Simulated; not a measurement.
A run on KSn₂P₃O₁₂

```yaml
crystal:
  lattice:
    - [4.16905, 2.4070021398, 7.8502666667]
    - [-4.16905, 2.4070021398, 7.8502666667]
    - [0.0, -4.8140042795, 7.8502666667]
  atoms:
    - { symbol: k, position: [0.5, 0.5, 0.5] }
    - { symbol: K, position: [0.0, 0.0, 0.0] }
    - { symbol: Sn, position: [0.1542228653, 0.1542228653, 0.1542228653] }
    - { symbol: Sn, position: [0.8457771347, 0.8457771347, 0.8457771347] }
    - { symbol: Sn, position: [0.3529079666, 0.3529079666, 0.3529079666] }
    - { symbol: Sn, position: [0.6470920334, 0.6470920334, 0.6470920334] }
    - { symbol: P, position: [0.0420828096, 0.458604463, 0.7508313142] }
    - { symbol: P, position: [0.7508313142, 0.0420828096, 0.458604463] }
    - { symbol: P, position: [0.458604463, 0.7508313142, 0.0420828096] }
    - { symbol: P, position: [0.9579171904, 0.541395537, 0.2491686858] }
    - { symbol: P, position: [0.2491686858, 0.9579171904, 0.541395537] }
    - { symbol: P, position: [0.541395537, 0.2491686858, 0.9579171904] }
    - { symbol: O, position: [0.0135970341, 0.3222314894, 0.964951184] }
    - { symbol: O, position: [0.964951184, 0.0135970341, 0.3222314894] }
    - { symbol: O, position: [0.3222314894, 0.964951184, 0.0135970341] }
    - { symbol: O, position: [0.9864029659, 0.6777685106, 0.035048816] }
    - { symbol: O, position: [0.035048816, 0.9864029659, 0.6777685106] }
    - { symbol: O, position: [0.6777685106, 0.035048816, 0.9864029659] }
    - { symbol: O, position: [0.0315711395, 0.654899937, 0.7053114713] }
    - { symbol: O, position: [0.7053114713, 0.0315711395, 0.654899937] }
    - { symbol: O, position: [0.654899937, 0.7053114713, 0.0315711395] }
    - { symbol: O, position: [0.9684288605, 0.345100063, 0.2946885287] }
    - { symbol: O, position: [0.2946885287, 0.9684288605, 0.345100063] }
    - { symbol: O, position: [0.345100063, 0.2946885287, 0.9684288605] }
    - { symbol: O, position: [0.8884660107, 0.4779073918, 0.7128727933] }
    - { symbol: O, position: [0.7128727933, 0.8884660107, 0.4779073918] }
    - { symbol: O, position: [0.4779073918, 0.7128727933, 0.8884660107] }
    - { symbol: O, position: [0.1115339893, 0.5220926082, 0.2871272067] }
    - { symbol: O, position: [0.2871272067, 0.1115339893, 0.5220926082] }
    - { symbol: O, position: [0.5220926082, 0.2871272067, 0.1115339893] }
    - { symbol: O, position: [0.2449867006, 0.3634533954, 0.6182976422] }
    - { symbol: O, position: [0.6182976422, 0.2449867006, 0.3634533954] }
    - { symbol: O, position: [0.3634533954, 0.6182976422, 0.2449867006] }
    - { symbol: O, position: [0.7550132994, 0.6365466046, 0.3817023578] }
    - { symbol: O, position: [0.3817023578, 0.7550132994, 0.6365466046] }
    - { symbol: O, position: [0.6365466046, 0.3817023578, 0.7550132994] }
kpoints:
  mp_grid: { grid: [3, 3, 3] }
scf:
  occupations: { method: fermi_dirac, width: 0.02 }
  max_iter: 75
hamiltonian:
  xc: pbe
  pseudopotentials: { kind: paw }
output:
  forces: true
  stress: true
  populations: true
  efg:
    quadrupole_moments_barn: { K: 0.0603, Sn: -0.132, O: -0.02558 }
    contact_densities: true
```

The quadrupole moment typed for Sn is that of the 23.9 keV Mössbauer state of ¹¹⁹Sn; the ground state has I = 1/2 and no quadrupole moment.

```sh
dft run input.yaml --threads 4 --pin off --max-ram 8192MiB --backend cpu --events-out ev --progress --plain --runs-dir out
```

Problem. What happens when this input is run?

Solution. The program refused the input. The input holds an unknown element. The program says:

```
Error: YAML parse error: error: line 7 column 17: `k` is not an element symbol (H … Og, case-exact)
 --> <input>:7:17
  |
5 |     - [0.0, -4.8140042795, 7.8502666667]
6 |   atoms:
7 |     - { symbol: k, position: [0.5, 0.5, 0.5] }
  |                 ^ `k` is not an element symbol (H … Og, case-exact)
8 |     - { symbol: K, position: [0.0, 0.0, 0.0] }
9 |     - { symbol: Sn, position: [0.1542228653, 0.1542228653, 0.1542228653] }
  |
```

Against a sound input the change was `crystal.atoms[0].symbol`: K → k; `scf.max_iter`: not typed → 75.

With the sound settings the run converges and gives V_zz (10²¹ V/m²) K1 -2.95 (η 0.00), K2 -2.33 (η 0.00), Sn3 -1.52 (η 0.00), Sn5 -2.41 (η 0.00), P 0.60 (η 0.66), O13 11.65 (η 0.29), among others; a site carries the number of its first atom in the input. These hold for the positions as typed, which a relaxation reached. Without spin–orbit coupling (the program notes it for Sn) the gradients can shift by some per cent, and by up to a factor of two, as the program warns.
